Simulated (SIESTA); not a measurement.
RuN: equation of state with PBEsol

Crystal: RuN.

```
CELL_PARAMETERS angstrom
0.00000 2.28214 2.28214
2.28214 0.00000 2.28214
2.28214 2.28214 0.00000
ATOMIC_POSITIONS crystal
Ru 0.00000 0.00000 0.00000
N 0.25000 0.25000 0.25000
```

The cell comes from a database or a generator and needn't be the stable form of this composition.

- Program: SIESTA 5.4.2
- Task: equation of state
- Functional: PBEsol
- Potentials or basis: PseudoDojo 0.4 standard (PBEsol files)
- Basis: DZP (energy shift 0.003 Ry; two zetas on semicore shells)
- Grid cutoff: 800 Ry
- Energy shift: 0.003 Ry
- k mesh: 10 × 10 × 10
- Occupations: fermi-dirac, width 0.05 eV
- Spin: no spin polarisation

```yaml
Equilibrium_volume: 11.57 Å³/atom
Bulk_modulus: 291 GPa
Pressure_derivative_of_the_bulk_modulus: 4.7
```

Energy against volume, from the lowest point:
| volume (Å³/atom) | energy (meV/atom) |
| --- | --- |
| 11.173 | 12.51 |
| 11.410 | 1.49 |
| 11.648 | 0.00 |
| 11.886 | 6.98 |
| 12.123 | 21.67 |
| 12.361 | 43.07 |
| 12.599 | 70.35 |

All runs of the series together: 4.6 min on 1 thread of Intel(R) Xeon(R) 6975P-C (Granite Rapids), with other jobs on the host.

Caveat: the basis of atomic orbitals isn't converged, which shifts pressures, moduli and gaps.
